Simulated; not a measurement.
Crystal: LaBi.

```
Bi La
1.0
     0.00000    3.28250    3.28250
     3.28250    0.00000    3.28250
     3.28250    3.28250    0.00000
Bi La
1 1
Direct
  0.50000 0.50000 0.50000
  0.00000 0.00000 0.00000
```

Base run:

```yaml
Program: an electronic-structure code
Functional: LDA
Potentials_or_basis: all-electron LAPW, scalar-relativistic
Cutoff: 163 eV (chosen from the basis error)
Basis_error_allowed: 0.001 eV/atom
k_mesh: 7 × 7 × 7
Occupations: fermi-dirac, width 0.05 eV
Spin: no spin polarisation
Hubbard_terms: La f U = 5 eV
```

Its results: band gap on the k mesh none (metal or under the smearing width); pressure -1.1 GPa.

Q: The run is repeated on the same cell with these changes: hubbard terms from La f U = 5 eV to none. What comes out?

A: Band gap on the k mesh none (metal or under the smearing width); pressure -1.5 GPa.

Caveats: spin-orbit coupling is left out, which moves the levels of the heavy elements; U is the effective U less J, on atomic orbitals that reach past the spheres (some runs); U without spin polarisation on a metal has little footing (some runs); the U is typed as a test and isn't derived for this compound (some runs).

Run times: of two timed runs behind this (inputs of 2 atoms), the shorter needed 4 s of wall time and the longer 5 s, on 2 threads of Arm Neoverse V2. Launch command: `dft run input.yaml --threads 2 --pin off --max-ram 6144MiB --backend cpu --events-out ev --progress --plain --runs-dir out`. The hosts were shared with other jobs. The program was a development build.
